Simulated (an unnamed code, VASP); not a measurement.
# Two plane-wave programs on Mg2Se

```xyz
3
Lattice="0.0000 2.9922 2.9922 2.9922 0.0000 2.9922 2.9922 2.9922 0.0000" Properties=species:S:1:pos:R:3 pbc="T T T"
Mg    4.4883    4.4883    4.4883
Mg    2.9922    2.9922    2.9922
Se    0.0000    0.0000    0.0000
```

Alike in both runs: task relaxation of cell and atoms; functional PBE; k mesh 6 × 6 × 6; occupations gaussian, width 0.1 eV; no spin polarisation.

```csv
,VASP,unnamed code
version,VASP 6.6.1,unnamed code
potentials or method,"VASP PAW PBE potentials, release 64 (Mg, Se)","scalar-relativistic, plane waves, PAW"
plane-wave cutoff (eV),600,420
valence electrons in the cell,10,36
```

```csv
,VASP,unnamed code,unnamed code less VASP
"gap on the k mesh at the Fermi level, each at its own relaxed structure (eV)",0.71,0.70,-0.002
relaxed volume (Å³/atom),25.57,25.46,-0.110
relaxed cell length with the largest relative difference (Å),4.770,4.763,-0.0069
energy change over the relaxation (meV/atom),-445,-447,-1.7
```

The two sets of potentials don't hold the same shells in valence.

Caveats: the volume moved by over 15 % (VASP). A k mesh can miss the band edges. PBE usually gives volumes a little too large and moduli too small.
